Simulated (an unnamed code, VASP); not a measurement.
**CoO: VASP beside the unnamed code**

Aim: how closely do two programs agree when they are given the same cell, functional and k mesh? The cell is taken from a series of runs on this material, whose earlier steps may have relaxed, scaled, displaced or heated it; both programs get it as it stands.

Main program and level: unnamed code; plane waves, with VASP 6.6.1 beside it; PBE and PBEsol.

In doubt: warnings of the run leave room for a lower electronic state (step 2), so energies may not be the lowest and differences between runs may mislead.

### 1. The starting structure

The structure is trigonal, space group R-3m (No. 166). Conventional cell: a = 3.011 Å, b = 3.011 Å, c = 7.320 Å, α = 90.00°, β = 90.00°, γ = 120.00°. Nearest to Co lie 6 O at 2.12 Å. O has 6 Co at 2.12 Å nearest. Farther neighbours and most contacts between anions are not listed.

Coordinates:

```cif
data_structure
_symmetry_space_group_name_H-M 'P 1'
_symmetry_Int_Tables_number 1
_cell_length_a 2.9959
_cell_length_b 2.9959
_cell_length_c 7.3691
_cell_angle_alpha 89.765
_cell_angle_beta 89.765
_cell_angle_gamma 60.333
_cell_volume 57.47
loop_
_atom_site_label
_atom_site_type_symbol
_atom_site_fract_x
_atom_site_fract_y
_atom_site_fract_z
_atom_site_occupancy
Co1 Co 0.66667 0.66667 0.33333 1
Co2 Co 0.33333 0.33333 0.66667 1
Co3 Co 0.00000 0.00000 0.00000 1
O4 O 0.00000 0.00000 0.50000 1
O5 O 0.66667 0.66667 0.83333 1
O6 O 0.33333 0.33333 0.16667 1
```

### 2. The unnamed code: single point, PBE, pair 1

The unnamed code runs on its default PAW (the set named soft_2) files.

With cell and atoms fixed, the geometry can't cause a difference; cores, projectors, grids and the points listed under the comparison can.

Input file input.yaml:

```yaml
crystal:
  lattice:
    - [-1.505469545, -0.869183247, -2.439926906]
    - [1.505469545, -0.869183247, -2.439926906]
    - [0.0, -6.953465976, 2.439926906]
  atoms:
    - { symbol: Co, position: [0.666666667, 0.666666667, 0.333333333], spin: 3.0 }
    - { symbol: Co, position: [0.333333333, 0.333333333, 0.666666667], spin: 3.0 }
    - { symbol: Co, position: [0.0, 0.0, 0.0], spin: 3.0 }
    - { symbol: O, position: [0.0, 0.0, 0.5] }
    - { symbol: O, position: [0.666666667, 0.666666667, 0.833333333] }
    - { symbol: O, position: [0.333333333, 0.333333333, 0.166666667] }
magnetization:
  spin_polarized: true
kpoints:
  mp_grid: { grid: [10, 10, 4] }
hamiltonian:
  xc: pbe
scf:
  occupations: { method: fermi_dirac, width: 0.05 }
output:
  eigenvalues: true
```

Started as:

```sh
dft run input.yaml --threads 4 --pin off --max-ram 8192MiB --backend cpu --events-out ev --progress --plain --runs-dir out
```

Numbers of over 12 decimals in the logs are rounded to 6 here.

The program printed:

```text
Engine: dft, aarch64-unknown-linux-gnu
Pseudopotentials: kind: paw
Pseudopotential: Co, paw, valence charge 17, recommended cutoff 420 eV (normal), Co.paw
Pseudopotential: O, paw, valence charge 6, recommended cutoff 420 eV (normal), O.paw
Functional definition: PBE
  parameter kappa = 0.804
  parameter beta = 0.066725
  exchange = pbe_x(kappa = kappa, mu = beta*pi^2/3)
  correlation = pbe_c(beta = beta)
Crystal: 6 atoms, lattice volume = 57.469 Å³
Basis set: ecut = 420 eV, 1057 PW (Γ)
Bands: 47, of which v1, the nominal top of the filled ones, is band 35 counted from 1 (34 counted from 0)
Symmetry: 12 space group operations
Space group: R-3m (ITA 166), of the structure as read, at distance tolerance 3.9e-5 Å
Magnetic group: BNS 166.97 (UNI 1327), of the structure as read, at distance tolerance 3.9e-5 Å
k-points: 117 of 400
Non-local potential: Co, projectors of the file, l = 0: 3, l = 1: 2, l = 2: 3, l = 3: 1
Non-local potential: O, projectors of the file, l = 0: 2, l = 1: 2, l = 2: 1
PAW form: soft (Blöchl's): semilocal exchange-correlation on the pseudo side does not see the compensation charge
PAW one-centre angular grid: Co, 590 points (default); XC on 64 Gauss nodes
PAW one-centre angular grid: O, 110 points (default); XC on 64 Gauss nodes
Initial density: superposition of atomic densities (chi_scale 0.1, normalization cell, long waves kept (reshape's long-wave potential 0.00 eV rms))
Starting moments: Σ|m| = 9 μB on 3 of 6 sites
Initial wavefunctions: pseudopotential atomic-orbital guess
Functional: x = pbe(κ = 0.804, μ = 0.219515), c = pbe(β = 0.066725)
SCF iter   1: F=—  HF=-17074.013113 eV  |F-HF|=—  |Δ(HF+E_count)|=         —  Δρ=1.72e-1 (↑4.53e-2 ↓1.72e-1)  dr2=1.73e1  dr2_m=2.86e0  M=6.679 μB ∫|m|=6.679 μB  β_m=0.30  ethr=3.10e-3  ⟨swp⟩=5.2  Hψ=35977  notcnv=0  defer=9
Mixer restart at iter 1: flushing history
preconditioner: auto → Kerker (q_TF=auto, 2.813 Å⁻¹)  [metal: Δε(μ)=0.004 eV  Ē_g=11.204 eV  σ=0.050 eV  W_gap=0.02  n_scr=24 (ndim 8)  ℏωp=32.9 eV  f_vac=0.000  D(μ)=15.15/eV (n_scr^D=330)]
spin=Collinear: Kerker preconditioning applied to the charge; magnetization (m = ρ↑ − ρ↓) channel mixes plain (no charge-response kernel on spin).
SCF iter   2: F=—  HF=-17075.459842 eV  |F-HF|=—  |Δ(HF+E_count)|=    1.45e0  Δρ=4.61e-2 (↑3.21e-2 ↓4.61e-2)  dr2=1.56e0  dr2_m=3.23e-1  M=8.354 μB ∫|m|=8.356 μB  β_m=0.33  ethr=3.10e-3  ⟨swp⟩=3.0  Hψ=24335  notcnv=0  defer=880
SCF iter   3: F=—  HF=-17076.044054 eV  |F-HF|=—  |Δ(HF+E_count)|=   5.84e-1  Δρ=3.05e-2 (↑2.36e-2 ↓3.05e-2)  dr2=5.20e-1  dr2_m=1.88e-1  M=8.528 μB ∫|m|=8.534 μB  β_m=0.65  ethr=2.26e-3  ⟨swp⟩=2.0  Hψ=14495  notcnv=0  defer=905
SCF iter   4: F=—  HF=-17076.329381 eV  |F-HF|=—  |Δ(HF+E_count)|=   2.85e-1  Δρ=1.05e-2 (↑5.52e-3 ↓1.05e-2)  dr2=4.19e-2  dr2_m=1.52e-2  M=8.697 μB ∫|m|=8.732 μB  β_m=0.81  ethr=7.53e-4  ⟨swp⟩=3.2  Hψ=19345  notcnv=0  defer=905
SCF iter   5: F=—  HF=-17076.355026 eV  |F-HF|=—  |Δ(HF+E_count)|=         —  Δρ=8.71e-3 (↑3.06e-3 ↓8.71e-3)  dr2=2.81e-2  dr2_m=9.76e-3  M=8.753 μB ∫|m|=8.794 μB  β_m=0.81  ethr=6.07e-5  ⟨swp⟩=2.5  Hψ=17331  notcnv=0  defer=986
Mixer restart at iter 5: flushing history
SCF iter   6: F=—  HF=-17076.356359 eV  |F-HF|=—  |Δ(HF+E_count)|=   1.33e-3  Δρ=3.92e-3 (↑3.92e-3 ↓3.15e-3)  dr2=1.17e-2  dr2_m=2.63e-4  M=8.726 μB ∫|m|=8.769 μB  β_m=0.69  ethr=4.07e-5  ⟨swp⟩=2.0  Hψ=20987  notcnv=0  defer=1009
SCF iter   7: F=—  HF=-17076.350456 eV  |F-HF|=—  |Δ(HF+E_count)|=   5.90e-3  Δρ=1.73e-3 (↑6.25e-4 ↓1.73e-3)  dr2=1.27e-3  dr2_m=4.06e-4  M=8.745 μB ∫|m|=8.789 μB  β_m=0.74  ethr=1.69e-5  ⟨swp⟩=2.0  Hψ=21953  notcnv=0  defer=1006
SCF iter   8: F=—  HF=-17076.350285 eV  |F-HF|=—  |Δ(HF+E_count)|=   1.71e-4  Δρ=3.65e-4 (↑1.76e-4 ↓3.65e-4)  dr2=6.50e-5  dr2_m=1.83e-5  M=8.735 μB ∫|m|=8.779 μB  β_m=0.87  ethr=1.84e-6  ⟨swp⟩=2.4  Hψ=17719  notcnv=0  defer=1006
SCF iter   9: F=—  HF=-17076.350357 eV  |F-HF|=—  |Δ(HF+E_count)|=   7.17e-5  Δρ=1.14e-4 (↑8.08e-5 ↓1.14e-4)  dr2=1.13e-5  dr2_m=1.10e-6  M=8.731 μB ∫|m|=8.776 μB  β_m=0.93  ethr=9.42e-8  ⟨swp⟩=2.2  Hψ=15517  notcnv=0  defer=1006
SCF iter  10: F=—  HF=-17076.350368 eV  |F-HF|=—  |Δ(HF+E_count)|=   1.13e-5  Δρ=9.74e-5 (↑3.33e-5 ↓9.74e-5)  dr2=2.51e-6  dr2_m=1.50e-6  M=8.731 μB ∫|m|=8.776 μB  β_m=0.97  ethr=1.64e-8  ⟨swp⟩=2.0  Hψ=15617  notcnv=0  defer=1006
SCF iter  11: F=—  HF=-17076.350371 eV  |F-HF|=—  |Δ(HF+E_count)|=   2.41e-6  Δρ=3.72e-5 (↑7.48e-6 ↓3.72e-5)  dr2=1.79e-7  dr2_m=1.78e-7  M=8.731 μB ∫|m|=8.776 μB  β_m=0.98  ethr=3.64e-9  ⟨swp⟩=2.4  Hψ=19222  notcnv=0  defer=1006
SCF iter  12: F=—  HF=-17076.350372 eV  |F-HF|=—  |Δ(HF+E_count)|=   9.92e-7  Δρ=1.61e-5 (↑5.89e-6 ↓1.61e-5)  dr2=1.15e-7  dr2_m=2.12e-8  M=8.731 μB ∫|m|=8.776 μB  β_m=0.99  ethr=2.60e-10  ⟨swp⟩=2.0  Hψ=19439  notcnv=0  defer=1006
SCF iter  13: F=—  HF=-17076.350372 eV  |F-HF|=—  |Δ(HF+E_count)|=   9.46e-8  Δρ=7.43e-6 (↑7.43e-6 ↓6.91e-6)  dr2=1.06e-8  dr2_m=2.17e-8  M=8.731 μB ∫|m|=8.776 μB  β_m=1.00  ethr=1.67e-10  ⟨swp⟩=2.0  Hψ=19182  notcnv=0  defer=1006
SCF iter  14: F=-17076.350372 eV  HF=-17076.350372 eV  |F-HF|=1.48e-9  |Δ(HF+E_count)|=   1.24e-8  Δρ=3.56e-6 (↑1.62e-6 ↓3.56e-6)  dr2=3.29e-9  dr2_m=2.96e-9  M=8.731 μB ∫|m|=8.776 μB  ethr=1.53e-11  ⟨swp⟩=6.6  Hψ=39593  notcnv=0
SCF 1 converged in 14 iterations: F = -17076.350372 eV  dr2 = 3.29e-9
  greatest PAW one-centre occupation: 1.004 electrons in one spin orbital (limit 2), on the Co atom at site 2 (counted from 0), in its partial waves of l = 1
WARN: an SCF from ferrimagnetic starting moments (-3.00, 3.00, 3.00, 0.00, 0.00, 0.00 Bohr magnetons, atom by atom) was not made, by what the run has read of turns of its moments that order reads lower: the deck asks for what bars it, or types moments that do (magnetization.spin_polarized, in the input reference, names some of the keys), or the run goes by scf.lower_state_search: light, the default, which as a rule tries one only behind a close that has lost an order of both signs, or on which an open d or half-filled 4f shell of a PAW file has lost a moment that was set nearer to Hund's than to what is left; [rest of the remark cut]
SCF converged after 14 iterations
Magnetization: 8.7310 μB (38.8655 up, 30.1345 down)
Absolute magnetization: 8.7759 μB (∫|ρ↑−ρ↓|, with the PAW one-centre terms)
Spin contamination: 0.0246 ħ² per cell (⟨S²⟩ above its minimum at these occupations)
Per-site moments (μB) at R_I (Å): [(2.477639, 0.876039), (2.477639, 0.876039), (2.477639, 0.876039), (0.315010, 0.876039), (0.315010, 0.876039), (0.315010, 0.876039)]
Free energy (F): -17076.350372 eV
Harris-Foulkes:  -17076.350372 eV  (|F-HF|=1.48e-9)
Internal energy: -17076.248842 eV  (E = F + TS)
E sigma→0 (E₀):  -17076.299607 eV
Entropy (-TS):   -0.101530 eV (-16.922 meV/atom)
Fermi energy:    14.067615 eV
--- Per-component energies (eV) ---
  E_band       = -905.237291
  E_kinetic    = 1853.445901
  E_local      = -10261.917601  (includes V_loc(G=0)·N_el)
  E_nonlocal   = 1542.829604
  E_hartree    = 4214.581637
  E_xc         = -686.152803
  E_vxc        = -881.833322  (∫ρ·V_xc dr)
  E_paw        = -5030.990250  (= ΣΔE_a)
  E_vpaw       = -1586.937423  (= ΣTr[D̂ρ^β])
  E_aug_tail   = 0.007498  (compensation charges beyond the density's cutoff)
  E_ewald      = -8708.052827
  E_smearing   = -0.101530  (= −TS)
  E_closure    = 0.000000  (closes the sum)
  Σ components = -17076.350372   (vs F -17076.350372, Δ=0.00e0)
--- Band table (eV; the first three rows and the last of 234) ---
  k-point 0 ↑: bands = [... 31 lower, 11.5277, 11.5277, 11.9394, 11.9394, 13.6659, 13.6659, 13.6688, 13.6688, ... 8 higher]
  k-point 1 ↑: bands = [... 31 lower, 11.6449, 11.6726, 11.6934, 12.1559, 13.1021, 13.1077, 14.0330, 14.0419, ... 8 higher]
  k-point 2 ↑: bands = [... 31 lower, 11.7266, 12.2456, 12.4000, 12.4000, 12.4148, 12.4148, 14.1621, 14.1734, ... 8 higher]
  k-point 116 ↓: bands = [... 31 lower, 14.2237, 14.2522, 15.1611, 15.1611, 15.3623, 15.3623, 16.8185, 16.8190, ... 8 higher]
```

It took 21 s on 4 threads of Arm Neoverse V1, shared host; peak memory 0.74 GiB.

### 3. VASP: single point, PBE, pair 1

The same cell, functional, mesh and smearing now go to VASP, with its own data sets.

Lines of VASP's logs that name or quote its potential files are left out.

Input file INCAR:

```
SYSTEM = CoO
PREC = Accurate
ENCUT = 520
EDIFF = 1E-06
NELM = 200
ISMEAR = -1
SIGMA = 0.05
LREAL = .FALSE.
ALGO = Normal
GGA = PE
NBANDS = 36
ISPIN = 2
MAGMOM = 2.48 2.48 2.48 0.32 0.32 0.32
LASPH = .TRUE.
LMAXMIX = 4
LORBIT = 11
LWAVE = .FALSE.
LCHARG = .FALSE.
ISIF = 2
GGA_COMPAT = .FALSE.
KPAR = 2
```

Input file POSCAR:

```
CoO
1.0
   -1.5054695450     -0.8691832470     -2.4399269060
    1.5054695450     -0.8691832470     -2.4399269060
    0.0000000000     -6.9534659760      2.4399269060
Co O
3 3
Direct
    0.6666666667      0.6666666667      0.3333333333
    0.3333333333      0.3333333333      0.6666666667
    1.0000000000      1.0000000000      0.0000000000
    1.0000000000      1.0000000000      0.5000000000
    0.6666666667      0.6666666667      0.8333333333
    0.3333333333      0.3333333333      0.1666666667
```

Input file KPOINTS:

```
Automatic mesh
0
Gamma
10 10 4
0 0 0
```

Potentials, in the order of the species: Co and O (PBE family, release 64).

Started as:

```sh
mpirun -np 2 vasp_std
```

The program printed:

```text
[banner, memory and clock lines left out]
running    2 mpi-ranks, on    1 nodes
 distrk:  each k-point on    1 cores,    2 groups
 distr:  one band on    1 cores,    1 groups

 POSCAR found type information on POSCAR CoO
 POSCAR found :  2 types and       6 ions
 LDA part: xc-table for (Slater+PW92), standard interpolation
 POSCAR, INCAR and KPOINTS ok, starting setup
 FFT: planning ... GRIDC
 FFT: planning ... GRID_SOFT
 FFT: planning ... GRID
 WAVECAR not read
 entering main loop
       N       E                     dE             d eps       ncg     rms          rms(c)
DAV:   1     0.428218048592E+03    0.42822E+03   -0.20009E+04 16952   0.154E+03
DAV:   2     0.924165869566E+01   -0.41898E+03   -0.37945E+03 17284   0.372E+02
DAV:   3    -0.449877894913E+02   -0.54229E+02   -0.50195E+02 18864   0.146E+02
DAV:   4    -0.467941692822E+02   -0.18064E+01   -0.17893E+01 19344   0.284E+01
DAV:   5    -0.468406902056E+02   -0.46521E-01   -0.46505E-01 22800   0.402E+00    0.274E+01
DAV:   6    -0.430982520781E+02    0.37424E+01   -0.50651E+01 22732   0.913E+01    0.351E+01
DAV:   7    -0.391916561885E+02    0.39066E+01   -0.15357E+01 21812   0.688E+01    0.138E+01
DAV:   8    -0.392244071202E+02   -0.32751E-01   -0.21331E+00 22268   0.123E+01    0.745E+00
DAV:   9    -0.392015237979E+02    0.22883E-01   -0.66068E-01 25476   0.126E+01    0.487E+00
DAV:  10    -0.392043252563E+02   -0.28015E-02   -0.27249E-01 22228   0.742E+00    0.191E+00
DAV:  11    -0.391906120843E+02    0.13713E-01   -0.97433E-02 25464   0.345E+00    0.293E-01
DAV:  12    -0.391920642691E+02   -0.14522E-02   -0.12568E-02 18188   0.848E-01    0.366E-01
DAV:  13    -0.391920066384E+02    0.57631E-04   -0.65079E-04 22748   0.378E-01    0.109E-01
DAV:  14    -0.391920966273E+02   -0.89989E-04   -0.95794E-05 22500   0.956E-02    0.866E-02
DAV:  15    -0.391920884219E+02    0.82054E-05   -0.34307E-05 24028   0.959E-02    0.206E-02
DAV:  16    -0.391920907162E+02   -0.22942E-05   -0.20213E-05 23304   0.326E-02    0.181E-02
DAV:  17    -0.391920907383E+02   -0.22153E-07   -0.57075E-07  9156   0.621E-03
   1 F= -.39192091E+02 E0= -.39139637E+02  d E =-.104907E+00  mag=     8.6257
```

Parts of OUTCAR (step 3):

```text
ion  position               nearest neighbor table
   1  0.667  0.667  0.333-   6 2.12   6 2.12   6 2.12   4 2.12   4 2.12   4 2.12   3 3.00   2 3.00
                             3 3.01   3 3.01   2 3.01   2 3.01
   2  0.333  0.333  0.667-   5 2.12   5 2.12   5 2.12   4 2.12   4 2.12   4 2.12   3 3.00   1 3.00
                             3 3.01   3 3.01   1 3.01   1 3.01
   3  0.000  0.000  0.000-   5 2.12   6 2.12   5 2.12   5 2.12   6 2.12   6 2.12   1 3.00   2 3.00
                             2 3.01   1 3.01   2 3.01   1 3.01
   4  0.000  0.000  0.500-   1 2.12   2 2.12   1 2.12   1 2.12   2 2.12   2 2.12
   5  0.667  0.667  0.833-   2 2.12   2 2.12   2 2.12   3 2.12   3 2.12   3 2.12
   6  0.333  0.333  0.167-   1 2.12   1 2.12   1 2.12   3 2.12   3 2.12   3 2.12

  LATTYP: Found a base centered monoclinic cell.
 ALAT       =     5.1802404668
 B/A-ratio  =     0.5812353904
 C/A-ratio  =     1.4225440379
 COS(beta)  =    -0.0047463335

 Subroutine GETGRP returns: Found  4 space group operations
 (whereof  4 operations were pure point group operations)

The static configuration has the point symmetry C_2h.

 Found    117 irreducible k-points:

   k-points           NKPTS =    117   k-points in BZ     NKDIM =    117   number of bands    NBANDS=     36

   dimension x,y,z NGX =    24 NGY =   24 NGZ =   56
   dimension x,y,z NGXF=    48 NGYF=   48 NGZF=  112

   ENCUT  =  520.0 eV  38.22 Ry    6.18 a.u.   5.57  5.57 13.70*2*pi/ulx,y,z

   NELECT =      45.0000    total number of electrons

 k-points in reciprocal lattice and weights: Automatic mesh
   0.00000000  0.00000000  0.00000000       0.003
   0.10000000  0.00000000  0.00000000       0.010
   0.20000000  0.00000000  0.00000000       0.010
   0.30000000 -0.00000000  0.00000000       0.010
   0.40000000  0.00000000  0.00000000       0.010
   0.50000000 -0.00000000  0.00000000       0.005
   0.10000000  0.10000000  0.00000000       0.005
   0.20000000  0.10000000  0.00000000       0.010
   0.30000000  0.10000000  0.00000000       0.010
[...]
-0.40000000  0.40000000  0.50000000       0.005
   0.50000000  0.50000000  0.50000000       0.003

 average (electrostatic) potential at core
       1 -81.0146       2 -81.0146       3 -81.0146       4 -67.9855       5 -67.9856
       6 -67.9856

 E-fermi :   8.0248

 spin component 1
 k-point     1 :       0.0000    0.0000    0.0000
  band No.  band energies     occupation
    ...
     23       5.9376      1.00000
     24       7.6630      0.99928
     25       7.6630      0.99928
     26       7.6650      0.99925
     27       7.6650      0.99925
     28       9.0784      0.00000
     29      12.6342      0.00000
     30      12.6342      0.00000
     31      18.2961      0.00000
     32      18.2961      0.00000
    ...

 k-point     2 :       0.1000    0.0000    0.0000
  band No.  band energies     occupation
    ...
     23       6.0088      1.00000
     24       7.0354      1.00000
     25       7.2371      1.00000
     26       7.6375      0.99957
     27       7.9413      0.84158
     28       9.7058      0.00000
     29      13.0811      0.00000
     30      13.1027      0.00000
     31      18.2893      0.00000
     32      18.3174      0.00000
    ...

 k-point     3 :       0.2000    0.0000    0.0000
  band No.  band energies     occupation
    ...
     22       6.2522      1.00000
     23       6.3926      1.00000
     24       6.6682      1.00000
     25       6.7258      1.00000
     26       7.0652      1.00000
     27       8.0482      0.38490
     28      11.0343      0.00000
     29      14.0037      0.00000
     30      14.0239      0.00000
     31      18.2546      0.00000
    ...

 k-point     4 :       0.3000   -0.0000    0.0000
  band No.  band energies     occupation
    ...
     23       6.3720      1.00000
     24       6.3929      1.00000
     25       6.7906      1.00000
     26       7.2949      1.00000
     27       7.9943      0.64772
     28      12.4262      0.00000
     29      14.4167      0.00000
     30      14.8590      0.00000
     31      17.8165      0.00000
     32      18.0694      0.00000
    ...

 k-point     5 :       0.4000    0.0000    0.0000
  band No.  band energies     occupation
    ...
     23       6.1288      1.00000
     24       6.8851      1.00000
     25       7.2089      1.00000
     26       7.5489      0.99993
     27       7.8114      0.98618
     28      13.5861      0.00000
     29      14.1638      0.00000
     30      15.0251      0.00000
     31      17.0215      0.00000
     32      17.9301      0.00000
    ...

 k-point     6 :       0.5000   -0.0000    0.0000
  band No.  band energies     occupation
    ...
     23       6.1617      1.00000
     24       7.3658      1.00000
     25       7.3658      1.00000
     26       7.5418      0.99994
     27       7.5418      0.99994
     28      13.9632      0.00000
     29      14.4573      0.00000
     30      14.4573      0.00000
     31      17.1934      0.00000
     32      17.1934      0.00000
    ...

  Total       -0.1234580     -0.1154758     -0.2695896      0.0000000      0.0075417      0.0000000
  in kB       -3.4418902     -3.2193567     -7.5159022      0.0000000      0.2102561      0.0000000
  external PRESSURE =      -4.7257164 kB  Pullay stress =       0.0000000 kB

  energy-cutoff  :      520.00
  volume of cell :       57.47
      direct lattice vectors                 reciprocal lattice vectors
    -1.505469545 -0.869183247 -2.439926906    -0.332122295 -0.063916965 -0.182154819
     1.505469545 -0.869183247 -2.439926906     0.332122295 -0.063916965 -0.182154819
     0.000000000 -6.953465976  2.439926906     0.000000000 -0.127833931  0.045538705

 POSITION                                       TOTAL-FORCE (eV/Angst)
 -----------------------------------------------------------------------------------
      0.00000     -3.47673     -2.43993         0.000000     -0.000000     -0.000000
      0.00000     -5.21510      0.00000        -0.000000      0.000000      0.000000
      0.00000      0.00000      0.00000         0.000000      0.000000      0.000000
      0.00000     -3.47673      1.21996         0.000000      0.000000     -0.000000
      0.00000     -6.95347     -1.21996         0.000000      0.000000      0.000000
      0.00000     -1.73837     -1.21996         0.000000      0.000000     -0.000000
 -----------------------------------------------------------------------------------
    total drift:                               -0.000000     -0.000000      0.000000

  FREE ENERGIE OF THE ION-ELECTRON SYSTEM (eV)
  ---------------------------------------------------
  free  energy   TOTEN  =       -39.1920907383 eV

  energy  without entropy=      -39.0871833572  energy(sigma->0) =      -39.13963705

 total charge
# of ion       s       p       d       tot
------------------------------------------
    1        0.296   0.362   7.151   7.809
    2        0.296   0.362   7.151   7.809
    3        0.296   0.362   7.151   7.809
    4        1.556   3.427   0.000   4.983
    5        1.556   3.427   0.000   4.983
    6        1.556   3.427   0.000   4.983
--------------------------------------------------
tot          5.557  11.365  21.453  38.375

 magnetization (x)
# of ion       s       p       d       tot
------------------------------------------
    1        0.021   0.018   2.497   2.536
    2        0.021   0.018   2.497   2.536
    3        0.021   0.018   2.497   2.536
    4        0.029   0.261   0.000   0.290
    5        0.029   0.261   0.000   0.290
    6        0.029   0.261   0.000   0.290
--------------------------------------------------
tot          0.148   0.836   7.492   8.476

[... 6 further parts left out ...]
```

Oxides and halides of Co are often magnetic insulators, and a metal at this level, without U or exact exchange, may be an artefact.

(Continued in part 2 of 2.)

[Lines on the potential files, build, host, timing and source positions are cut from VASP's logs without a mark.]

[Logs are printed without paths, hosts, clocks, repeated set-up lines and the standing remarks that a program may print on its own settings, such as how far it seeks lower states.]

[Hosts, paths, dates, database ids (printed as entryN), source tags and the programs' standing remarks are cut or masked in the printed files.]

[VASP runs that did not converge can be left out without a line of their own.]
